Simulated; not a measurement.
# GeF4: a closer look at a trial structure, part 2 of 3

The task, for GeF4: see whether it has a gap, which orbitals make up the states near it and how charge is shared, tighten the relaxation and test it by its phonons.

DFT PBE, scalar-relativistic, plane waves, PAW.

### Step 3. Relaxing to 0.001 eV/Å, on the response runs' mesh and smearing

Input file input.yaml:

```yaml
crystal:
  lattice:
    - [-2.9154240661, 2.9154240661, 2.9154240661]
    - [2.9154240661, -2.9154240661, 2.9154240661]
    - [2.9154240661, 2.9154240661, -2.9154240661]
  atoms:
    - { symbol: Ge, position: [0.0, 0.0, 0.0] }
    - { symbol: F, position: [0.3393893094, 0.3393893094, 0.3393893094] }
    - { symbol: F, position: [0.6606106906, 0.0, 0.0] }
    - { symbol: F, position: [0.0, 0.0, 0.6606106906] }
    - { symbol: F, position: [0.0, 0.6606106906, 0.0] }
basis:
  ecutwfc: 420
kpoints:
  mp_grid: { grid: [6, 6, 6] }
hamiltonian:
  xc: pbe
scf:
  occupations: { method: fixed }
output:
  forces: true
  stress: true
  eigenvalues: true
relax:
  adjacent_minimum: "off"
  f_tol: 0.001
  max_steps: 60
  cell: { stress_tol: 0.01 }
```

Run with:

```bash
$ dft run input.yaml --threads 1 --pin off --max-ram 2560MiB --backend cpu --events-out ev --progress --plain --runs-dir out
```

The program printed:

```text
Warning: RAYON_NUM_THREADS=1 ignored (pool sized by the plan → 1); use --threads N
Engine: dft, aarch64-unknown-linux-gnu
Pseudopotentials: kind: paw
Pseudopotential: Ge, paw, valence charge 14, recommended cutoff 420 eV (normal), Ge.paw
Pseudopotential: F, paw, valence charge 7, recommended cutoff 420 eV (normal), F.paw
Functional definition: PBE
  parameter kappa = 0.804
  parameter beta = 0.06672455060314922
  exchange = pbe_x(kappa = kappa, mu = beta*pi^2/3)
  correlation = pbe_c(beta = beta)
Crystal: 5 atoms, lattice volume = 99.121 Å³
Basis set: ecut = 420 eV, 1961 PW (Γ), exchange–correlation on 72×72×72 points (8 copies of the dense FFT grid, shifted against one another)
Bands: 26, of which v1, the nominal top of the filled ones, is band 21 counted from 1 (20 counted from 0)
Symmetry: 24 space group operations
Space group: I-43m (ITA 217), of the structure as read, at distance tolerance 4.6e-5 Å
k-points: 16 of 216 (time reversal used)
Non-local potential: Ge, projectors of the file, l = 0: 2, l = 1: 2, l = 2: 3, l = 3: 1
Non-local potential: F, projectors of the file, l = 0: 2, l = 1: 2, l = 2: 1
PAW form: soft (Blöchl's): semilocal exchange-correlation on the pseudo side does not see the compensation charge
PAW one-centre angular grid: Ge, 590 points (default); XC on 64 Gauss nodes
PAW one-centre angular grid: F, 110 points (default); XC on 64 Gauss nodes
Initial density: superposition of atomic densities (neutral atoms: chi_scale 0, normalization atom), corrected by the library's trained network
Initial wavefunctions: pseudopotential atomic-orbital guess
Functional: x = pbe(κ = 0.804, μ = 0.2195149727645171), c = pbe(β = 0.06672455060314922)
SCF iter   1: F=—  HF=-7529.074918 eV  |F-HF|=—  |Δ(HF+E_count)|=         —  Δρ=1.20e-3  dr2=5.14e-4  ethr=1.77e-3  ⟨swp⟩=5.0  Hψ=1616  notcnv=0  defer=45
preconditioner: auto → Resta (q_TF=auto, 2.364 Å⁻¹)  ε∞=2.4  [insulator: Δε(μ)=5.691 eV  Ē_g=20.482 eV  n_scr=18 (ndim 8)  ℏωp=24.2 eV  f_vac=0.384  ε∞_Penn≈2.4]
SCF iter   2: F=—  HF=-7529.076816 eV  |F-HF|=—  |Δ(HF+E_count)|=   1.90e-3  Δρ=5.94e-4  dr2=8.45e-5  ethr=1.22e-6  ⟨swp⟩=2.6  Hψ=924  notcnv=0  defer=46
SCF iter   3: F=—  HF=-7529.076941 eV  |F-HF|=—  |Δ(HF+E_count)|=   1.25e-4  Δρ=2.52e-4  dr2=2.33e-5  ethr=2.01e-7  ⟨swp⟩=2.0  Hψ=703  notcnv=0  defer=46
SCF iter   4: F=—  HF=-7529.076980 eV  |F-HF|=—  |Δ(HF+E_count)|=   3.92e-5  Δρ=5.48e-5  dr2=1.59e-6  ethr=5.54e-8  ⟨swp⟩=2.0  Hψ=643  notcnv=0  defer=48
SCF iter   5: F=—  HF=-7529.076983 eV  |F-HF|=—  |Δ(HF+E_count)|=   2.92e-6  Δρ=1.29e-5  dr2=1.48e-7  ethr=3.78e-9  ⟨swp⟩=2.1  Hψ=650  notcnv=0  defer=48
SCF iter   6: F=-7529.076983 eV  HF=-7529.076983 eV  |F-HF|=2.04e-8  |Δ(HF+E_count)|=   2.09e-7  Δρ=4.47e-6  dr2=1.54e-8  ethr=2.38e-10  ⟨swp⟩=9.7  Hψ=1996  notcnv=0
SCF 1 converged in 6 iterations: F = -7529.076983 eV  dr2 = 1.54e-8
relax step   1: F+E_penalty+E_count = -7529.07698322 eV  Δ(F+E_penalty+E_count) = +0.000e0 eV  max|allowed force component| = 8.089e-5 eV/Å  Δτ_max = 0.0000 Å  P = +0.030 GPa  Ω = 99.121 Å³  (6 SCF iters, dr2 threshold 1.00e-7 eV, accepted)
Crystal: 5 atoms, lattice volume = 99.361 Å³
Initial density: handed on by an earlier stage of this run
Initial wavefunctions: those handed on with the density
iter 1 solved again at ethr=7.11e-8 eV; its pass at ethr=3.10e-3 eV (dr2=2.99e-5 eV) is discarded
SCF iter   1: F=—  HF=-7529.076227 eV  |F-HF|=—  |Δ(HF+E_count)|=         —  Δρ=3.92e-4  dr2=2.99e-5  ethr=7.11e-8  ⟨swp⟩=2.0  Hψ=1776  notcnv=0  defer=19
preconditioner: auto → Resta (q_TF=auto, 2.364 Å⁻¹)  ε∞=2.4  [insulator: Δε(μ)=5.693 eV  Ē_g=20.477 eV  n_scr=18 (ndim 8)  ℏωp=24.1 eV  f_vac=0.389  ε∞_Penn≈2.4]
SCF iter   2: F=—  HF=-7529.076243 eV  |F-HF|=—  |Δ(HF+E_count)|=   1.61e-5  Δρ=1.87e-4  dr2=6.31e-6  ethr=7.11e-8  ⟨swp⟩=2.1  Hψ=570  notcnv=0  defer=16
SCF iter   3: F=—  HF=-7529.076240 eV  |F-HF|=—  |Δ(HF+E_count)|=   2.57e-6  Δρ=6.25e-5  dr2=1.36e-6  ethr=1.50e-8  ⟨swp⟩=2.0  Hψ=723  notcnv=0  defer=16
SCF iter   4: F=—  HF=-7529.076237 eV  |F-HF|=—  |Δ(HF+E_count)|=   3.22e-6  Δρ=8.14e-6  dr2=3.14e-8  ethr=3.23e-9  ⟨swp⟩=2.0  Hψ=645  notcnv=0  defer=16
SCF iter   5: F=—  HF=-7529.076237 eV  |F-HF|=—  |Δ(HF+E_count)|=   1.73e-8  Δρ=2.85e-6  dr2=3.31e-9  ethr=7.47e-11  ⟨swp⟩=2.1  Hψ=646  notcnv=0  defer=16
SCF iter   6: F=-7529.076237 eV  HF=-7529.076237 eV  |F-HF|=1.02e-10  |Δ(HF+E_count)|=  7.81e-10  Δρ=5.93e-7  dr2=2.16e-10  ethr=5.33e-12  ⟨swp⟩=8.1  Hψ=1924  notcnv=0
SCF 2 converged in 6 iterations: F = -7529.076237 eV  dr2 = 2.16e-10
relax step   2: F+E_penalty+E_count = -7529.07623712 eV  Δ(F+E_penalty+E_count) = +7.461e-4 eV  max|allowed force component| = 2.911e-4 eV/Å  Δτ_max = 0.0014 Å  P = +0.008 GPa  Ω = 99.361 Å³  energy of the carried Pulay correction = -7.727e-4 eV  (6 SCF iters, dr2 threshold 2.24e-9 eV, accepted)
Initial wavefunctions: pseudopotential atomic-orbital guess (no wavefunctions were taken with the density)
iter 1 solved again at ethr=4.77e-7 eV; its pass at ethr=3.10e-3 eV (dr2=2.00e-4 eV) is discarded
SCF iter   1: F=—  HF=-7529.076904 eV  |F-HF|=—  |Δ(HF+E_count)|=         —  Δρ=2.03e-5  dr2=6.22e-8  ethr=4.77e-7  ⟨swp⟩=3.2  Hψ=2632  notcnv=0  defer=45
eigensolver tolerance schedule: the retry pair's looser diagonalisation over-reported the residual by 3218.49 of it (diagonalisation noise at 0.98 of the residual, at the tolerance the schedule requests for it); recorded, not acted on — ethr = c·dr2/N_el stays at c = 1.0e-1
preconditioner: auto → Resta (q_TF=auto, 2.364 Å⁻¹)  ε∞=2.4  [insulator: Δε(μ)=5.692 eV  Ē_g=20.480 eV  n_scr=18 (ndim 8)  ℏωp=24.1 eV  f_vac=0.389  ε∞_Penn≈2.4]
SCF iter   2: F=—  HF=-7529.076917 eV  |F-HF|=—  |Δ(HF+E_count)|=   1.24e-5  Δρ=8.76e-6  dr2=2.22e-8  ethr=1.48e-10  ⟨swp⟩=2.4  Hψ=777  notcnv=0  defer=43
SCF iter   3: F=—  HF=-7529.076917 eV  |F-HF|=—  |Δ(HF+E_count)|=   3.61e-9  Δρ=4.37e-6  dr2=2.31e-9  ethr=5.29e-11  ⟨swp⟩=2.2  Hψ=670  notcnv=0  defer=43
SCF iter   4: F=—  HF=-7529.076917 eV  |F-HF|=—  |Δ(HF+E_count)|=   2.18e-9  Δρ=3.34e-7  dr2=8.37e-11  ethr=5.50e-12  ⟨swp⟩=2.0  Hψ=592  notcnv=0  defer=43
SCF iter   5: F=-7529.076917 eV  HF=-7529.076917 eV  |F-HF|=1.82e-12  |Δ(HF+E_count)|=  2.00e-11  Δρ=5.93e-8  dr2=1.60e-12  ethr=1.00e-12  ⟨swp⟩=9.6  Hψ=2356  notcnv=0
SCF 3 converged in 5 iterations: F = -7529.076917 eV  dr2 = 1.60e-12
relax step   3: F+E_penalty+E_count = -7529.07691664 eV  Δ(F+E_penalty+E_count) = -6.795e-4 eV  max|allowed force component| = 2.735e-4 eV/Å  Δτ_max = 0.0000 Å  P = +0.024 GPa  Ω = 99.361 Å³  stress off target by 2.36e-2 GPa  SCF on the basis re-selected at this cell (its energy is not comparable with the rows above)  (5 SCF iters)
[... 11 lines left out ...]
relax step   4: F+E_penalty+E_count = -7529.07620026 eV  Δ(F+E_penalty+E_count) = +7.164e-4 eV  max|allowed force component| = 2.060e-4 eV/Å  Δτ_max = 0.0013 Å  P = +0.009 GPa  Ω = 99.587 Å³  energy of the carried Pulay correction = -7.372e-4 eV  (6 SCF iters, dr2 threshold 1.39e-9 eV, accepted)
[... 11 lines left out ...]
relax step   5: F+E_penalty+E_count = -7529.07580470 eV  Δ(F+E_penalty+E_count) = +3.956e-4 eV  max|allowed force component| = 7.821e-5 eV/Å  Δτ_max = 0.0007 Å  P = +0.000 GPa  Ω = 99.709 Å³  energy of the carried Pulay correction = -1.136e-3 eV  (7 SCF iters, accepted)
[... 10 lines left out ...]
relax step   6: F+E_penalty+E_count = -7529.07691511 eV  Δ(F+E_penalty+E_count) = -1.110e-3 eV  max|allowed force component| = 2.917e-5 eV/Å  Δτ_max = 0.0000 Å  P = +0.012 GPa  Ω = 99.709 Å³  stress off target by 1.18e-2 GPa  SCF on the basis re-selected at this cell (its energy is not comparable with the rows above)  (6 SCF iters)
[... 11 lines left out ...]
relax step   7: F+E_penalty+E_count = -7529.07632474 eV  Δ(F+E_penalty+E_count) = +5.904e-4 eV  max|allowed force component| = 3.002e-5 eV/Å  Δτ_max = 0.0010 Å  P = +0.003 GPa  Ω = 99.893 Å³  energy of the carried Pulay correction = -5.989e-4 eV  (6 SCF iters, dr2 threshold 3.47e-10 eV, accepted)
iter 1 solved again at ethr=4.90e-7 eV; its pass at ethr=3.10e-3 eV (dr2=2.06e-4 eV) is discarded
SCF iter   1: F=—  HF=-7529.077118 eV  |F-HF|=—  |Δ(HF+E_count)|=         —  Δρ=2.43e-5  dr2=9.11e-8  ethr=4.90e-7  ⟨swp⟩=3.1  Hψ=2608  notcnv=0  defer=45
eigensolver tolerance schedule: the retry pair's looser diagonalisation over-reported the residual by 2256.60 of it (diagonalisation noise at 0.55 of the residual, at the tolerance the schedule requests for it); recorded, not acted on — ethr = c·dr2/N_el stays at c = 1.0e-1
preconditioner: auto → Resta (q_TF=auto, 2.361 Å⁻¹)  ε∞=2.4  [insulator: Δε(μ)=5.699 eV  Ē_g=20.470 eV  n_scr=18 (ndim 8)  ℏωp=24.1 eV  f_vac=0.393  ε∞_Penn≈2.4]
SCF iter   2: F=—  HF=-7529.077141 eV  |F-HF|=—  |Δ(HF+E_count)|=   2.32e-5  Δρ=1.06e-5  dr2=3.37e-8  ethr=2.17e-10  ⟨swp⟩=2.0  Hψ=736  notcnv=0  defer=44
SCF iter   3: F=—  HF=-7529.077141 eV  |F-HF|=—  |Δ(HF+E_count)|=   3.84e-9  Δρ=5.31e-6  dr2=3.40e-9  ethr=8.02e-11  ⟨swp⟩=2.0  Hψ=670  notcnv=0  defer=44
SCF iter   4: F=—  HF=-7529.077141 eV  |F-HF|=—  |Δ(HF+E_count)|=   3.11e-9  Δρ=4.33e-7  dr2=1.46e-10  ethr=8.11e-12  ⟨swp⟩=2.0  Hψ=592  notcnv=0  defer=44
SCF iter   5: F=—  HF=-7529.077141 eV  |F-HF|=—  |Δ(HF+E_count)|=  5.28e-11  Δρ=8.24e-8  dr2=2.31e-12  ethr=1.00e-12  ⟨swp⟩=2.0  Hψ=608  notcnv=0  defer=44
SCF iter   6: F=-7529.077141 eV  HF=-7529.077141 eV  |F-HF|=1.82e-12  |Δ(HF+E_count)|=    0.00e0  Δρ=3.22e-8  dr2=4.96e-13  ethr=1.00e-12  ⟨swp⟩=10.6  Hψ=2074  notcnv=0
SCF 8 converged in 6 iterations: F = -7529.077141 eV  dr2 = 4.96e-13
relax step   8: F+E_penalty+E_count = -7529.07714070 eV  Δ(F+E_penalty+E_count) = -8.160e-4 eV  max|allowed force component| = 6.645e-5 eV/Å  Δτ_max = 0.0000 Å  P = +0.006 GPa  Ω = 99.893 Å³  stress off target by 6.42e-3 GPa  SCF on the basis re-selected at this cell (its energy is not comparable with the rows above)  (6 SCF iters)
basis re-selected at this cell: Δ(F+E_penalty+E_count) = -8.160e-4 eV, ΔP = +0.003 GPa vs the last step (what re-selecting the basis moved, of the pressure what is left beyond the Pulay correction that the steps carried, after the strain that the cell walked since its last selection, with what the two solves' SCF thresholds leave and, on support functions, any second-order correction that the steps lacked; it is no measure of the basis error at this ecutwfc). This SCF's stress stands 6.42e-3 GPa from its target on what of the cell is left free (relax.cell.stress_tol is 1.00e-2 GPa) and its largest allowed force component is 6.64e-5 eV/Å (relax.f_tol is 1.00e-3 eV/Å): within both
SCF converged after 6 iterations
Free energy (F): -7529.077141 eV
Harris-Foulkes:  -7529.077141 eV  (|F-HF|=1.82e-12)
Internal energy: -7529.077141 eV  (E = F + TS)
E sigma→0 (E₀):  -7529.077141 eV
Fermi energy:    -3.699796 eV
--- Per-component energies (eV) ---
  E_band       = -567.301544
  E_kinetic    = 931.467226
  E_local      = -6611.400536  (includes V_loc(G=0)·N_el)
  E_nonlocal   = 719.102474
  E_hartree    = 2724.702332
  E_xc         = -390.297005
  E_vxc        = -468.049662  (∫ρ·V_xc dr)
  E_paw        = -2828.363630  (= ΣΔE_a)
  E_vpaw       = -587.834472  (= ΣTr[D̂ρ^β])
  E_aug_tail   = 0.008700  (compensation charges beyond the density's cutoff)
  E_ewald      = -2074.296700
  E_smearing   = -0.000000  (= −TS)
  E_closure    = -0.000000  (closes the sum)
  Σ components = -7529.077141   (vs F -7529.077141, Δ=0.00e0)
--- Forces (eV/Å), atoms counted from 1 ---
  atom   1  Ge     0.00000000     0.00000000    -0.00000000
  atom   2  F     -0.00006645    -0.00006645    -0.00006645
  atom   3  F     -0.00006645     0.00006645     0.00006645
  atom   4  F      0.00006645     0.00006645    -0.00006645
  atom   5  F      0.00006645    -0.00006645     0.00006645
  max |Σ_I F_I| component: 3.37e-18 eV/Å
--- Stress (GPa, compression-positive) ---
        0.006422      -0.000000       0.000000
        0.000000       0.006422       0.000000
        0.000000       0.000000       0.006422
  P = ⅓ Tr σ = 0.0064 GPa (0.064 kbar)
--- Band table (eV; the first three rows and the last of 16) ---
  k-point 0: bands = ["-26.1361", "-26.1361", "-26.1361", "-25.4170", "-25.4170", "-24.4233", "-22.8704", "-22.8704", "-22.8704", "-8.9239", "-6.4912", "-6.4912", "-6.4912", "-4.1817", "-4.1817", "-4.1111", "-4.1111", "-4.1111", "-4.0806", "-4.0806", "-4.0806", "1.9996", "7.5896", "8.6781", "8.6781", "8.6781"]
  k-point 1: bands = ["-26.1362", "-26.1360", "-26.1359", "-25.4170", "-25.4170", "-24.4051", "-22.8867", "-22.8786", "-22.8705", "-8.9768", "-6.4986", "-6.4375", "-6.3517", "-4.3234", "-4.2716", "-4.2180", "-4.1313", "-4.1201", "-4.0569", "-4.0028", "-3.9602", "2.2552", "7.3975", "8.4384", "8.6147", "8.6470"]
  k-point 2: bands = ["-26.1364", "-26.1358", "-26.1354", "-25.4171", "-25.4171", "-24.3674", "-22.9208", "-22.8947", "-22.8708", "-9.0691", "-6.5127", "-6.3139", "-6.0710", "-4.4979", "-4.4508", "-4.3619", "-4.1907", "-4.1496", "-3.9941", "-3.9131", "-3.8336", "2.8258", "6.8182", "7.9674", "8.4837", "8.8358"]
  k-point 15: bands = ["-26.1350", "-26.1350", "-26.1350", "-25.4173", "-25.4173", "-24.2772", "-22.9359", "-22.9359", "-22.9359", "-9.2808", "-5.9344", "-5.9344", "-5.9344", "-4.7765", "-4.7765", "-4.5247", "-4.5247", "-4.5247", "-3.6998", "-3.6998", "-3.6998", "3.9847", "6.8576", "6.8576", "6.8576", "9.2488"]
--- Relaxed structure (5 steps of the walk, 5 accepted, 3 SCFs on fresh bases) ---
  F+E_penalty+E_count = -7529.07714070 eV   max|allowed force component| = 6.645e-5 eV/Å   (the final SCF, on the basis selected at the relaxed cell)
  cell:  # Å, volume = 99.8932 Å³
    - [-2.9229767430615317, 2.9229767430615317, 2.9229767430615317]
    - [2.9229767430615317, -2.9229767430615317, 2.9229767430615317]
    - [2.9229767430615317, 2.9229767430615317, -2.9229767430615317]
  atoms:
    - { symbol: Ge, position: [2.2313093695543012e-20, -1.8594244746285846e-20, 3.718848949257161e-21] }
    - { symbol: F, position: [0.33852224587931184, 0.33852224587931184, 0.33852224587931184] }
    - { symbol: F, position: [0.6614777541206881, 0.0, 0.0] }
    - { symbol: F, position: [0.0, 0.0, 0.6614777541206881] }
    - { symbol: F, position: [0.0, 0.6614777541206881, 0.0] }
```

It took 32 s on 1 thread of Arm Neoverse V2, shared host; peak memory 0.32 GiB.

The steps of the relaxation:

```
step  E - E(step 1) (eV/cell)  largest force component (eV/Å)  pressure (GPa)  volume (Å³)
   1                   0.0000                          0.0001            0.03        99.12
   2                   0.0007                          0.0003            0.01        99.36
   3                   0.0001                          0.0003            0.02        99.36
   4                   0.0008                          0.0002            0.01        99.59
   5                   0.0012                          0.0001            0.00        99.71
   6                   0.0001                          0.0000            0.01        99.71
   7                   0.0007                          0.0000            0.00        99.89
   8                  -0.0002                          0.0001            0.01        99.89
```

Step 1 is the start. Steps 3, 6, 8 each repeat the geometry before them on a plane-wave basis chosen anew, so the energy can jump there without any move.

Lengths and angles in the start's conventional setting:

|  | before | after | change |
| --- | --- | --- | --- |
| a (Å) | 5.831 | 5.846 | +0.3 % |
| b (Å) | 5.831 | 5.846 | +0.3 % |
| c (Å) | 5.831 | 5.846 | +0.3 % |
| volume (Å³/atom) | 19.82 | 19.98 | +0.8 % |
| shortest distance (Å) | 1.714 | 1.714 | 0.0 % |
| space group (0.01 Å) | I-43m | I-43m | same |

Forces and stress were held to the start's 24 operations: a distortion of lower symmetry was not tested.

[end of part 2 of 3]
